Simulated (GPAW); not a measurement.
# SrB6 (Pm-3m) in GPAW: settings compared

The runs below take SrB6 through equation of state, single point, with r2SCAN, TB-mBJ.

Program: GPAW 26.7.0. These are calculated values, not measurements. Logs are shortened: lines on timing, memory, paths and dates and some standing lists are left out, and cuts for length are marked. The log counts tension as positive stress, the text compression.

**Measured values to compare with.**

“Bulk Band Gaps in Divalent Hexaborides”, 2001, arxiv:cond-mat/0107429 reports, for a bulk crystal of SrB6: band gap 1.15 ± 0.1 eV.

The runs below are set against these values where they give the same quantity.

## (1) Starting point

The structure is cubic, space group Pm-3m (No. 221). The conventional cell has a = 4.190 Å, b = 4.190 Å, c = 4.190 Å, α = 90.00°, β = 90.00°, γ = 90.00°. Around Sr (site symmetry m-3m) lie 24 B at 3.09 Å. B (site symmetry 4mm) has 5 B at 1.73 to 1.74 Å as nearest neighbours.

## (2) Equation of state, r2SCAN

The input, run.py:

```python
from ase import Atoms
from ase.eos import EquationOfState
from ase.io import Trajectory
from ase.units import GPa
from gpaw import GPAW, PW

atoms = Atoms(['Sr', 'B', 'B', 'B', 'B', 'B', 'B'],
              cell=[[4.19, 0.0, 0.0],
                    [0.0, 4.19, 0.0],
                    [0.0, 0.0, 4.19]],
              scaled_positions=[[0.0, 0.0, 0.0],
                                [0.5, 0.793, 0.5],
                                [0.5, 0.207, 0.5],
                                [0.793, 0.5, 0.5],
                                [0.207, 0.5, 0.5],
                                [0.5, 0.5, 0.793],
                                [0.5, 0.5, 0.207]],
              pbc=True)

traj = Trajectory('eos.traj', 'w')
volumes, energies = [], []
for x in [0.94, 0.96, 0.98, 1.0, 1.02, 1.04, 1.06]:
    a = atoms.copy()
    a.set_cell(atoms.cell * x**(1 / 3), scale_atoms=True)
    calc = GPAW(mode=PW(800),
                xc='MGGA_X_R2SCAN+MGGA_C_R2SCAN',
                kpts={'size': (6, 6, 6), 'gamma': True},
                occupations={'name': 'fermi-dirac', 'width': 0.05},
                nbands=29,
                convergence={'density': 1e-05, 'energy': 1e-05},
                maxiter=150,
                txt=f'eos-{x:.2f}.txt')
    a.calc = calc
    energies.append(a.get_potential_energy(force_consistent=True))
    volumes.append(a.get_volume())
    p = -a.get_stress()[:3].mean() / GPa
    calc.write(f'eos-{x:.2f}.gpw')
    traj.write(a)
    print(f'{x:.2f} {volumes[-1]:10.4f} A^3 {energies[-1]:14.6f} eV {p:9.3f} GPa', flush=True)

v0, e0, B = EquationOfState(volumes, energies, eos='birchmurnaghan').fit()
print(f'V0 = {v0:.4f} A^3, E0 = {e0:.6f} eV, B0 = {B / GPa:.2f} GPa')
```

Potentials or basis: GPAW PAW data sets (gpaw-data 1.2.1), pw.

On the command line:

```bash
> OMP_NUM_THREADS=1 python run.py
```

The program printed:

```text
__  _  _
 | _ |_)|_||  |
 |__||  | ||/\| - 26.7.0

Input parameters:
  mode=PW(ecut=800.0),
  convergence={'density': 1e-05, 'energy': 1e-05},
  kpts=MonkhorstPack(size=(6, 6, 6), gamma=True),
  maxiter=150,
  nbands=29,
  occupations=Occupations(name='fermi-dirac', width=0.05),
  xc=XC(name='MGGA_X_R2SCAN+MGGA_C_R2SCAN')

Diagonalizing LCAO Hamiltonian
Converting LCAO to pw mode
    .---------.
   /|         |
  / |         |
 *  |  BB     |
 |  |B    B   |
 |  .--B------.
 | /         /
 |/         /
 Sr--------*

Atoms  # Å, Bohr magnetons
|   | symbol |        x |        y |        z |    initial magnetic moments |
|---|--------|----------|----------|----------|-----------------------------|
| 0 |     Sr | 0.000000 | 0.000000 | 0.000000 | ( 0.0000,  0.0000,  0.0000) |
| 1 |      B | 2.052233 | 3.254841 | 2.052233 | ( 0.0000,  0.0000,  0.0000) |
| 2 |      B | 2.052233 | 0.849624 | 2.052233 | ( 0.0000,  0.0000,  0.0000) |
| 3 |      B | 3.254841 | 2.052233 | 2.052233 | ( 0.0000,  0.0000,  0.0000) |
| 4 |      B | 0.849624 | 2.052233 | 2.052233 | ( 0.0000,  0.0000,  0.0000) |
| 5 |      B | 2.052233 | 2.052233 | 3.254841 | ( 0.0000,  0.0000,  0.0000) |
| 6 |      B | 2.052233 | 2.052233 | 0.849624 | ( 0.0000,  0.0000,  0.0000) |

Unit cell  # Å
| periodic |        x |        y |        z |  lengths |    angles |
|----------|----------|----------|----------|----------|-----------|
|      yes | 4.104466 | 0.000000 | 0.000000 | 4.104466 | 90.000000 |
|      yes | 0.000000 | 4.104466 | 0.000000 | 4.104466 | 90.000000 |
|      yes | 0.000000 | 0.000000 | 4.104466 | 4.104466 | 90.000000 |

Number of symmetries: 48
Symmetry operations  # r_c * U_cc + t_c -> r_c
|    | kind |            matrix            |
|----|------|------------------------------|
|  0 |  E   |  1, 0, 0,  0, 1, 0,  0, 0, 1 |
|  1 |  σ   |  1, 0, 0,  0, 1, 0,  0, 0,-1 |
|  2 |  σ   |  1, 0, 0,  0, 0, 1,  0, 1, 0 |
|  3 |  C4  |  1, 0, 0,  0, 0, 1,  0,-1, 0 |
|  4 |  C4  |  1, 0, 0,  0, 0,-1,  0, 1, 0 |
|  5 |  σ   |  1, 0, 0,  0, 0,-1,  0,-1, 0 |
|  6 |  σ   |  1, 0, 0,  0,-1, 0,  0, 0, 1 |
|  7 |  C2  |  1, 0, 0,  0,-1, 0,  0, 0,-1 |
|  8 |  σ   |  0, 1, 0,  1, 0, 0,  0, 0, 1 |
|  9 |  C2  |  0, 1, 0,  1, 0, 0,  0, 0,-1 |
| 10 |  C3  |  0, 1, 0,  0, 0, 1,  1, 0, 0 |
| 11 |  S6  |  0, 1, 0,  0, 0, 1, -1, 0, 0 |
| 12 |  S6  |  0, 1, 0,  0, 0,-1,  1, 0, 0 |
| 13 |  C3  |  0, 1, 0,  0, 0,-1, -1, 0, 0 |
| 14 |  C4  |  0, 1, 0, -1, 0, 0,  0, 0, 1 |
| 15 |  S4  |  0, 1, 0, -1, 0, 0,  0, 0,-1 |
| 16 |  C3  |  0, 0, 1,  1, 0, 0,  0, 1, 0 |
| 17 |  S6  |  0, 0, 1,  1, 0, 0,  0,-1, 0 |
| 18 |  σ   |  0, 0, 1,  0, 1, 0,  1, 0, 0 |
| 19 |  C4  |  0, 0, 1,  0, 1, 0, -1, 0, 0 |
| 20 |  C2  |  0, 0, 1,  0,-1, 0,  1, 0, 0 |
| 21 |  S4  |  0, 0, 1,  0,-1, 0, -1, 0, 0 |
| 22 |  S6  |  0, 0, 1, -1, 0, 0,  0, 1, 0 |
| 23 |  C3  |  0, 0, 1, -1, 0, 0,  0,-1, 0 |
| 24 |  S6  |  0, 0,-1,  1, 0, 0,  0, 1, 0 |
| 25 |  C3  |  0, 0,-1,  1, 0, 0,  0,-1, 0 |
| 26 |  C4  |  0, 0,-1,  0, 1, 0,  1, 0, 0 |
| 27 |  σ   |  0, 0,-1,  0, 1, 0, -1, 0, 0 |
| 28 |  S4  |  0, 0,-1,  0,-1, 0,  1, 0, 0 |
| 29 |  C2  |  0, 0,-1,  0,-1, 0, -1, 0, 0 |
| 30 |  C3  |  0, 0,-1, -1, 0, 0,  0, 1, 0 |
| 31 |  S6  |  0, 0,-1, -1, 0, 0,  0,-1, 0 |
| 32 |  C4  |  0,-1, 0,  1, 0, 0,  0, 0, 1 |
| 33 |  S4  |  0,-1, 0,  1, 0, 0,  0, 0,-1 |
| 34 |  S6  |  0,-1, 0,  0, 0, 1,  1, 0, 0 |
| 35 |  C3  |  0,-1, 0,  0, 0, 1, -1, 0, 0 |
| 36 |  C3  |  0,-1, 0,  0, 0,-1,  1, 0, 0 |
| 37 |  S6  |  0,-1, 0,  0, 0,-1, -1, 0, 0 |
| 38 |  σ   |  0,-1, 0, -1, 0, 0,  0, 0, 1 |
| 39 |  C2  |  0,-1, 0, -1, 0, 0,  0, 0,-1 |
| 40 |  σ   | -1, 0, 0,  0, 1, 0,  0, 0, 1 |
| 41 |  C2  | -1, 0, 0,  0, 1, 0,  0, 0,-1 |
| 42 |  C2  | -1, 0, 0,  0, 0, 1,  0, 1, 0 |
| 43 |  S4  | -1, 0, 0,  0, 0, 1,  0,-1, 0 |
| 44 |  S4  | -1, 0, 0,  0, 0,-1,  0, 1, 0 |
| 45 |  C2  | -1, 0, 0,  0, 0,-1,  0,-1, 0 |
| 46 |  C2  | -1, 0, 0,  0,-1, 0,  0, 0, 1 |
| 47 |  i   | -1, 0, 0,  0,-1, 0,  0, 0,-1 |

BZ-sampling:
  Number of BZ points: 216
  Number of IBZ points: 20

  Monkhorst-Pack size: [6, 6, 6]
  Monkhorst-Pack shift: [0.08333333333333333, 0.08333333333333333, 0.08333333333333333]

K-points  # in reciprocal-cell coordinates
|     |                                coordinates |     weight |
|-----|--------------------------------------------|------------|
|   0 | (  0.00000000,   0.00000000,   0.00000000) | 0.00462963 |
|   1 | (  0.16666667,   0.00000000,   0.00000000) | 0.02777778 |
|   2 | (  0.16666667,   0.16666667,   0.00000000) | 0.05555556 |
|   3 | (  0.16666667,   0.16666667,   0.16666667) | 0.03703704 |
|   4 | (  0.33333333,   0.00000000,   0.00000000) | 0.02777778 |
|   5 | (  0.33333333,   0.16666667,   0.00000000) | 0.11111111 |
|   6 | (  0.33333333,   0.16666667,   0.16666667) | 0.11111111 |
|   7 | (  0.33333333,   0.33333333,   0.00000000) | 0.05555556 |
|   8 | (  0.33333333,   0.33333333,   0.16666667) | 0.11111111 |
|   9 | (  0.33333333,   0.33333333,   0.33333333) | 0.03703704 |
| ... |                                            |            |
|  19 | (  0.50000000,   0.50000000,   0.50000000) | 0.00462963 |

Plane wave coefficients: 3596
Cutoff: 800.0 eV

Spin-components: 1 (collinear spins)
Bands:           29
Projectors:      35
Spin-degeneracy: 2
Datatype:        complex128

Parallelization:
  kpt:    1
  domain: 1
  band:   1

Density:
  Valence electrons: 28.0
  Components: 1
  Grid points: [27 27 27]
  Charge: 0.0  # |e|

Potential:
  Grid points: [27 27 27]

species:
  Sr:
    name:    Strontium
    Z:       38.0
    valence: 10
    core:    28
    charge:  0.0  # [|e|]
    compensation charges:
      type: gauss
      rc: 0.40  # [Å]
      lmax: 2
    cutoffs:
      filter: 2.39  # [Å]
      core: 1.85  # [Å]
    projectors
    | kind |    occ | energy [eV] | rcut [Å] |
    |------|--------|-------------|----------|
    |   4s |  2.000 |     -40.883 |    1.291 |
    |   5s |  2.000 |      -3.525 |    1.291 |
    |   4p |  6.000 |     -22.826 |    1.291 |
    |    p |        |       4.386 |    1.291 |
    |    d |        |       0.000 |    1.254 |

    Using partial waves for Sr as LCAO basis

  B:
    name:    Boron
    Z:       5.0
    valence: 3
    core:    2
    charge:  0.0  # [|e|]
    compensation charges:
      type: gauss
      rc: 0.20  # [Å]
      lmax: 2
    cutoffs:
      filter: 1.14  # [Å]
      core: 1.38  # [Å]
    projectors
    | kind |    occ | energy [eV] | rcut [Å] |
    |------|--------|-------------|----------|
    |   2s |  2.000 |      -9.443 |    0.635 |
    |   2p |  1.000 |      -3.606 |    0.635 |
    |    s |        |      17.768 |    0.635 |
    |    p |        |      23.605 |    0.635 |
    |    d |        |       0.000 |    0.635 |

    Using partial waves for B as LCAO basis

Reference energy: -90513.707411  # eV

eigensolver:
  PPCG
  Converge bands: occupied
  niter=2

density mixing:
  MSR1-Mixer
  Pratt-step length: 0.05
  Maximum mixing coefficient: 0.75
  Old densities: 10
  SVD Regularization: 0.005
  Good broyden scale: 1.0
  Trust region scale: 1.0
  Backstep threshold: 4.0
  History deletion threshold: 6.0
  Fourier metric: weight=20.0, sigma=0.015

occupation numbers:
  Fermi-Dirac:
    width: 0.0500  # eV

poisson solver:
  ecut: 6400.0  # eV

xc functional:
  name: MGGA_X_R2SCAN+MGGA_C_R2SCAN with 2 nearest neighbor stencil

convergence criteria:
[... 6 lines left out ...]
|iter     | |      energy | eigst |  dens |
|---------|-|-------------|-------|-------|
|iter:   1| |  -69.387508 | +0.25 |       |
|iter:   2| |  -63.284972 | -1.03 | -0.80 |
|iter:   3| |  -60.130634 | -0.90 | -0.84 |
|iter:   4| |  -60.160593 | -2.66 | -1.71 |
|iter:   5| |  -60.166622 | -3.96 | -2.07 |
|iter:   6| |  -60.167610 | -4.40 | -2.58 |
|iter:   7| |  -60.167606 | -5.95 | -3.53 |
|iter:   8| |  -60.167611c| -6.63 | -3.95 |
|iter:   9| |  -60.167610c| -8.14c| -4.75 |
|iter:  10| |  -60.167610c| -8.48c| -5.35c|

Converged in 10 steps
Energy contributions relative to reference atoms: (reference = -90513.707411)

Energy contributions:
  Kinetic:          50.395604
  Coulomb:         -37.182731
  Zero:             -0.360282
  External:          0.000000
  Xc:              -73.019551
  Entropy:          -0.001297
  Spinorbit:         0.000000
  ----------------------------
  Free energy:     -60.168259
  Extrapolated:    -60.167610

dipole moment: (-16.103571, -16.103571, -16.103571)  # |e|*Ang

Fermi level: 7.833
Eigenvalues  # (at kpt = [0.000, 0.000, 0.000])
| band index |      eig [eV] | occ [0-2] |
|------------|---------------|-----------|
|          0 |       -27.950 |     2.000 |
|        ... |               |           |
|          6 |         0.851 |     2.000 |
|          7 |         0.851 |     2.000 |
|          8 |         0.851 |     2.000 |
|          9 |         2.348 |     2.000 |
|         10 |         2.348 |     2.000 |
|         11 |         7.362 |     2.000 |
[... 8 lines left out ...]
|         20 |        15.146 |     0.000 |
|         21 |        15.146 |     0.000 |
|        ... |               |           |
|         28 |        22.971 |     0.000 |

Gap: 0.194 eV
Transition (v -> c):
  (s=0, k=10, n=13, [0.50, 0.00, 0.00]) -> (s=0, k=10, n=14, [0.50, 0.00, 0.00])
No difference between direct/indirect transitions

Stress tensor  # eV/Ang^3
|         x |         y |         z |
|-----------|-----------|-----------|
| -0.076530 |  0.000000 |  0.000000 |
|  0.000000 | -0.076530 |  0.000000 |
|  0.000000 |  0.000000 | -0.076530 |

# Writing to eos-0.94.gpw (mode='')
```

It took 10 min on 1 thread of Arm Neoverse V2, shared host; peak memory 0.68 GiB.

Results:

| Item | Value |
| --- | --- |
| Equilibrium volume | 10.60 Å³/atom (rough: see the caveat) |
| Bulk modulus at fixed shape and positions | 158 GPa (rough) |

Energy against volume, from the lowest point:
| volume (Å³/atom) | energy (meV/atom) |
| --- | --- |
| 9.878 | 26.30 |
| 10.088 | 12.54 |
| 10.298 | 3.92 |
| 10.509 | 0.00 |
| 10.719 | 0.27 |
| 10.929 | 4.49 |
| 11.139 | 12.29 |

Caveat: the cell was scaled at fixed shape and fractional positions, which overstates the stiffness of a crystal with free parameters, most of all of layers and chains; the PAW data sets were made with another functional, which shifts forces and pressure a little.

(Part 1 of 2 ends here.)
